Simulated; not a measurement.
# AgI (Fm-3m): a single-point run

The task is a single-point run on AgI (Fm-3m). The structure is shown as the input types it.

Program: an electronic-structure code. Level of theory: DFT PBE, scalar-relativistic, plane waves, PAW. These are calculated values, not measurements.

2 further runs of the same task are left out: 1 that didn't finish, 1 set aside as unsound or not needed.

## Step 1: Starting point

It takes space group Fm-3m (No. 225, cubic). The conventional cell has a = 3.258 Å, b = 3.258 Å, c = 3.258 Å, α = 90.00°, β = 90.00°, γ = 90.00°. Around Ag (site symmetry m-3m) lie 6 I at 1.63 Å. I (site symmetry m-3m) is surrounded by 6 Ag at 1.63 Å.

Coordinates:

```xyz
2
Lattice="0.0000 1.6292 1.6292 1.6292 0.0000 1.6292 1.6292 1.6292 0.0000" Properties=species:S:1:pos:R:3 pbc="T T T"
Ag    0.0000    0.0000    0.0000
I     1.6292    1.6292    1.6292
```

## Step 2: The calculation

File input.yaml:

```yaml
crystal:
  lattice:
    - [0.0, 1.62915531, 1.62915531]
    - [1.62915531, 0.0, 1.62915531]
    - [1.62915531, 1.62915531, 0.0]
  atoms:
    - { symbol: Ag, position: [0.0, 0.0, 0.0] }
    - { symbol: I, position: [0.5, 0.5, 0.5] }
basis:
  ecutwfc: 420
  ecutrho_ratio: 4
kpoints:
  mp_grid: { grid: [10, 10, 10] }
hamiltonian:
  xc: pbe
scf:
  occupations: { method: gaussian, width: 0.05 }
  max_iter: 80
output:
  forces: true
  stress: true
```

Launch:

```console
> dft run input.yaml --threads 2 --pin off --max-ram 2662MiB --backend cpu --events-out ev --progress --plain --runs-dir out
```

What happens when this is run?

The program finished normally. It gives a pressure of 6504 GPa, which is large; a structure far from rest gives such values too, whatever the setting.

Lengths in ångström are taken as bohr, or scaled as if they were, so every distance is 0.53 of its value. The shortest distance in the input is 1.63 Å, between atoms 1 (Ag) and 2 (I).

Remedy: give the lengths in the unit that the input reads.

Timing: of two timed runs behind this (inputs of 2 atoms), the shorter took 0.74 s of wall time and the longer 1.4 s, on 2 threads of Arm Neoverse V2. Of these: PBE single point, 1.4 s. The hosts were shared, and the program was a development build.
